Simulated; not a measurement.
# InTe (Fm-3m): notebook, part 3 of 3

The steps go on from the part before.

## (5) Band structure, r2SCAN+D3(BJ)-ATM (cell strained at random at fixed volume)

Contents of input.yaml:

```yaml
crystal:
  lattice:
    - [-0.060414, 3.051004, 3.053932]
    - [3.006023, -0.034624, 3.028142]
    - [3.067119, 3.086308, -0.095719]
  atoms:
    - { symbol: Te, position: [0.5, 0.5, 0.5] }
    - { symbol: In, position: [0.0, 0.0, 0.0] }
hamiltonian:
  xc: r2scan
  pseudopotentials: { kind: paw, core: large }
  dispersion: d3bjatm
kpoints:
  mp_grid: { grid: [6, 6, 6] }
  band_path:
    path:
      - [[0.0, 0.0, -0.5], [0.0, 0.0, 0.0], [0.0, -0.5, 0.0]]
      - [[0.0, -0.5, -0.5], [0.0, 0.0, 0.0], [-0.5, 0.0, 0.0]]
      - [[-0.5, 0.0, -0.5], [0.0, 0.0, 0.0], [-0.5, -0.5, 0.0]]
      - [[-0.5, -0.5, -0.5], [0.0, 0.0, 0.0]]
    npoints: 14
scf:
  occupations: { method: methfessel_paxton, width: 0.1 }
  n_extra_bands: 6
output:
  forces: true
  stress: true
  eigenvalues: true
  fatbands: false
basis:
  ecutwfc: "18.4 Ry"
```

Potentials or basis: built-in PAW large core.

On the command line:

```sh
> dft run input.yaml --threads 1 --pin off --max-ram 2560MiB --backend cpu --events-out ev --progress --plain --runs-dir out
```

The log of the run:

```text
Warning: basis.ecutwfc = 250.34475346308957 eV is below the records' recommended 500 eV, and the density's cutoff is lower with it unless basis.ecutrho_ratio is high enough to keep the records' density cutoff: compare with a run at a higher cutoff
Warning: RAYON_NUM_THREADS=1 ignored (pool sized by the plan → 1); use --threads N
scf.n_extra_bands = 6 over 10 filled bands (N_el = 19.0): the run solves 16 bands
Engine: dft, aarch64-unknown-linux-gnu
Pseudopotentials: kind: paw
Pseudopotential: Te, paw, valence charge 6, recommended cutoff 500 eV (meta_gga), Te.paw#standard-large-core
Pseudopotential: In, paw, valence charge 13, recommended cutoff 500 eV (meta_gga), In.paw
Functional definition: r2SCAN
  parameter k0 = 0.174
  parameter k1 = 0.065
  parameter a1 = 4.9479
  exchange = r2scan_x(k0 = k0, k1 = k1, a1 = a1)
  correlation = r2scan_c
Crystal: 2 atoms, lattice volume = 58.436 Å³
Basis set: ecut = 250.34475346308957 eV, 531 PW (Γ), exchange–correlation on 96×96×96 points (64 copies of the dense FFT grid, shifted against one another)
Bands: 16, of which v1, the nominal top of the filled ones, is band 10 counted from 1 (9 counted from 0)
Symmetry: 2 space group operations
Space group: P-1 (ITA 2), of the structure as read, at distance tolerance 3.9e-5 Å
k-points: 112 of 216
Non-local potential: Te, projectors of the file, l = 0: 2, l = 1: 2, l = 2: 2, l = 3: 1
Non-local potential: In, projectors of the file, l = 0: 2, l = 1: 2, l = 2: 2, l = 3: 2
PAW form: soft (Blöchl's): semilocal exchange-correlation on the pseudo side does not see the compensation charge
PAW frozen core: Te, regenerated for the run's functional (the file was generated under x = pbe(κ = 0.804, μ = 0.2195149727645171), c = pbe(β = 0.06672455060314922))
PAW frozen core: In, regenerated for the run's functional (the file was generated under x = pbe(κ = 0.804, μ = 0.2195149727645171), c = pbe(β = 0.06672455060314922))
PAW one-centre angular grid: Te, 302 points (default); XC on 253 of its mesh's 2795 points in the sphere
PAW one-centre angular grid: In, 590 points (default); XC on 289 of its mesh's 2783 points in the sphere
Initial density: superposition of atomic densities (chi_scale 0.1, normalization cell, long waves kept (reshape's long-wave potential 0.00 eV rms))
Initial wavefunctions: pseudopotential atomic-orbital guess
Functional: x = r2scan, c = r2scan; τ floored in thin density (d = 2e-4 eV/Å³)
iter 1 solved again at ethr=4.96e-4 eV; its pass at ethr=3.10e-3 eV (dr2=9.42e-2 eV) is discarded
SCF iter   1: F=—  HF=-10571.436429 eV  |F-HF|=—  |Δ(HF+E_count)|=         —  Δρ=1.39e-2  dr2=9.44e-2  dr2_τ=2.02e-2  ethr=4.96e-4  ⟨swp⟩=1.0  Hψ=12430  notcnv=0
preconditioner: auto → Kerker (q_TF=auto, 2.262 Å⁻¹)  [metal: Δε(μ)=0.007 eV  Ē_g=16.685 eV  σ=0.100 eV  W_gap=0.06  n_scr=14 (ndim 8)  ℏωp=21.2 eV  f_vac=0.000  D(μ)=1.62/eV (n_scr^D=14)]
SCF iter   2: F=—  HF=-10571.501056 eV  |F-HF|=—  |Δ(HF+E_count)|=   6.46e-2  S|Δr|=    0.00e0  Δρ=9.51e-3  dr2=4.33e-2  dr2_τ=7.16e-4  ethr=4.96e-4  ⟨swp⟩=3.0  Hψ=3569  notcnv=0
SCF iter   3: F=—  HF=-10571.516720 eV  |F-HF|=—  |Δ(HF+E_count)|=   1.57e-2  S|Δr|=    0.00e0  Δρ=2.12e-3  dr2=2.65e-3  dr2_τ=7.88e-5  ethr=2.28e-4  ⟨swp⟩=3.0  Hψ=3022  notcnv=0
SCF iter   4: F=—  HF=-10571.518020 eV  |F-HF|=—  |Δ(HF+E_count)|=   1.30e-3  S|Δr|=    0.00e0  Δρ=5.29e-4  dr2=2.11e-4  dr2_τ=1.99e-6  ethr=1.39e-5  ⟨swp⟩=2.5  Hψ=2303  notcnv=0
SCF iter   5: F=—  HF=-10571.518093 eV  |F-HF|=—  |Δ(HF+E_count)|=   7.34e-5  S|Δr|=    0.00e0  Δρ=1.08e-4  dr2=8.13e-6  dr2_τ=1.49e-7  ethr=1.11e-6  ⟨swp⟩=2.0  Hψ=2194  notcnv=0
SCF iter   6: F=—  HF=-10571.518097 eV  |F-HF|=—  |Δ(HF+E_count)|=   3.71e-6  S|Δr|=    0.00e0  Δρ=2.97e-5  dr2=9.12e-7  dr2_τ=6.40e-9  ethr=4.28e-8  ⟨swp⟩=2.5  Hψ=2299  notcnv=0
SCF iter   7: F=-10571.518097 eV  HF=-10571.518097 eV  |F-HF|=6.78e-9  |Δ(HF+E_count)|=   2.21e-8  S|Δr|=    0.00e0  Δρ=6.28e-6  dr2=3.08e-8  dr2_τ=2.25e-10  ethr=5.26e-10  ⟨swp⟩=3.5  Hψ=7531  notcnv=0
SCF 1 converged in 7 iterations: F = -10571.518097 eV  dr2 = 3.08e-8
NSCF: frozen V_eff on 102 k-points
SCF converged after 7 iterations
Stability not checked: this state was not tested for a lower state beside it, because cold or Methfessel-Paxton smearing, or corrected tetrahedra, fill the levels in a way that the test cannot read (fill_not_monotonic; see scf.lower_state_search)
Free energy (F): -10571.518097 eV
Harris-Foulkes:  -10571.518097 eV  (|F-HF|=6.78e-9)
Internal energy: -10571.517805 eV  (E = F + TS)
E sigma→0 (E₀):  -10571.518024 eV
Entropy (-TS):   -0.000292 eV (-0.146 meV/atom)
Fermi energy:    8.210261 eV
Step filling:    the computed levels leave a gap of 0.0012 eV = 0.0 smearing widths at the electron count; against every level under it full and every level over it empty, smearing changes F+E_penalty+E_count by -0.354 meV and its σ→0 estimate by -0.281 meV
--- Per-component energies (eV) ---
  E_band       = -47.069042
  E_kinetic    = 315.898068
  E_local      = -1333.317199  (includes V_loc(G=0)·N_el)
  E_nonlocal   = 397.665217
  E_hartree    = 533.534088
  E_xc         = -544.595819
  E_vxc        = -199.362870  (∫ρ·V_xc dr)
  E_paw        = -8643.997362  (= ΣΔE_a)
  E_vpaw       = -305.966841  (= ΣTr[D̂ρ^β])
  E_aug_tail   = 0.000359  (compensation charges beyond the density's cutoff)
  E_vtau       = 10.948264  (kinetic-family band-sum trace: ∫τ·v_τ [+ j·A + Jᵃ·Aᵃ] dr)
  E_ewald      = -1297.299634
  E_disp       = -0.331489  (pairwise vdW)
  E_core_change = 0.925966  (= ΣΔE_core)
  E_smearing   = -0.000292  (= −TS)
  E_closure    = -0.000000  (closes the sum)
  Σ components = -10571.518097   (vs F -10571.518097, Δ=0.00e0)
--- Forces (eV/Å), atoms counted from 1 ---
  atom   1  Te     0.00000000     0.00000000     0.00000000
  atom   2  In     0.00000000     0.00000000     0.00000000
  max |Σ_I F_I| component: 0.00e0 eV/Å
--- Stress (GPa, compression-positive) ---
        1.526697      -0.056636      -0.057534
       -0.056636       1.473764       0.168145
       -0.057534       0.168145       1.190098
  P = ⅓ Tr σ = 1.3969 GPa (13.969 kbar)
--- Band table (eV; the first three rows and the last of 112) ---
  k-point 0: bands = ["-7.3082", "-7.3020", "-7.2923", "-7.2752", "-7.2702", "-4.9338", "6.2442", "6.2942", "6.4677", "6.6769", "13.9028", "13.9442", "13.9944", "14.1605", "14.1887", "14.5056"]
  k-point 1: bands = ["-7.3210", "-7.3146", "-7.2932", "-7.2772", "-7.2689", "-4.7074", "3.8386", "6.5120", "6.7089", "8.4474", "12.4875", "12.6503", "12.7172", "14.4270", "14.8055", "15.1351"]
  k-point 2: bands = ["-7.3247", "-7.3193", "-7.2679", "-7.2426", "-7.2315", "-4.1422", "1.7943", "6.6916", "6.8329", "9.6442", "11.1166", "11.2500", "11.3850", "15.5388", "16.3619", "16.7800"]
  k-point 111: bands = ["-7.3410", "-7.3309", "-7.2530", "-7.2165", "-7.2087", "-3.6344", "1.1180", "6.5768", "6.6728", "9.5451", "10.2155", "10.3282", "10.4525", "17.7187", "18.4516", "18.8778"]
```

bands.tsv:

```text
[... 119 lines left out ...]
6.337608	-15.507843	-15.505828	-15.487415	-15.479073	-15.467320	-12.959267	-3.752047	-1.907540	-1.718102	-0.001694	4.444679	4.572937	4.664256	6.151588	6.255380	6.555025
6.402028	-15.516873	-15.510088	-15.492579	-15.483867	-15.473704	-13.039047	-3.252032	-1.925550	-1.728134	-0.376737	4.849535	4.965297	5.066842	6.053049	6.173148	6.341466
6.466449	-15.518833	-15.513262	-15.497850	-15.486636	-15.477356	-13.097039	-2.753873	-1.936922	-1.733174	-0.789741	5.238519	5.335036	5.446555	5.914392	6.172723	6.232787
6.530870	-15.518069	-15.515302	-15.503810	-15.485719	-15.480401	-13.132241	-2.273111	-1.942297	-1.735400	-1.223160	5.556710	5.631379	5.718626	5.862685	6.061200	6.275180
6.595291	-15.518482	-15.512288	-15.502531	-15.485432	-15.480461	-13.144023	-1.966104	-1.916030	-1.742595	-1.533357	5.692563	5.733898	5.784145	5.950190	5.978462	6.295361
```

Wall time 9.8 s (1 thread of Arm Neoverse V1, shared host); peak memory 0.35 GiB.

These settings aren't checked as converged (typed here: basis.ecutwfc = 18.4 Ry; hamiltonian.dispersion = d3bjatm): the numbers below hold their error.

What came out:

- Free energy: -10571.5181 eV
- Pressure: 1.4 GPa
- Band gap on the k mesh: none (metal or under the smearing width)

Caveat: the pressure holds a Pulay correction of +24.5 GPa for the finite cutoff; spin-orbit coupling is left out, which moves the levels of the heavy elements; this set keeps more shells in the core, which shifts pressures and gaps; pairwise dispersion overbinds metals, which lowers pressure and volume; the PAW data sets come from PBE, with cores solved anew for the run's functional, which leaves a small shift of forces and pressure; the cutoff lies under the one recommended for these potentials.

## (6) Overview

```csv
task,level,potentials or basis,spin,k mesh,cutoff (eV),smearing,atoms under strain,points for each segment of the path,other keys,mesh quality,gap on the mesh (eV),pressure (GPa)
elastic constants,RPBE+D3(BJ),built-in PAW large core,off,6 × 6 × 6,420,fermi-dirac 0.05 eV,relaxed,-,-,not flagged,none,-10.8
band structure,BLYP+D3(BJ),NC,"collinear, ferromagnetic start",8 × 8 × 8,1120,cold 0.15 eV,-,14,hamiltonian.dispersion = d3bj; scf.occupations.method = cold; …,not flagged,none,1.6
band structure,HSE06+D4,built-in PAW,off,4 × 4 × 4,420,methfessel-paxton 0.15 eV,-,4,-,coarse,none,-1.3
```

Alike in all rows: cell as given.

Caveats: some runs use coarse meshes; pairwise dispersion overbinds metals, which lowers pressure and volume; the PAW data sets come from PBE, with cores solved anew for the run's functional, which leaves a small shift of forces and pressure (some runs); spin-orbit coupling is left out, which moves the levels of the heavy elements (some runs); the cell is more than 3 GPa from zero pressure, which shifts response properties (some runs); the elastic tensor has a negative eigenvalue, so either the cell is unstable as it stands or the mesh is too thin (some runs); this set keeps more shells in the core, which shifts pressures and gaps (some runs); the potentials were made for another functional, which shifts forces and pressure (some runs).

Total energies depend on the potentials used, so only differences within one code and one set of settings carry meaning.
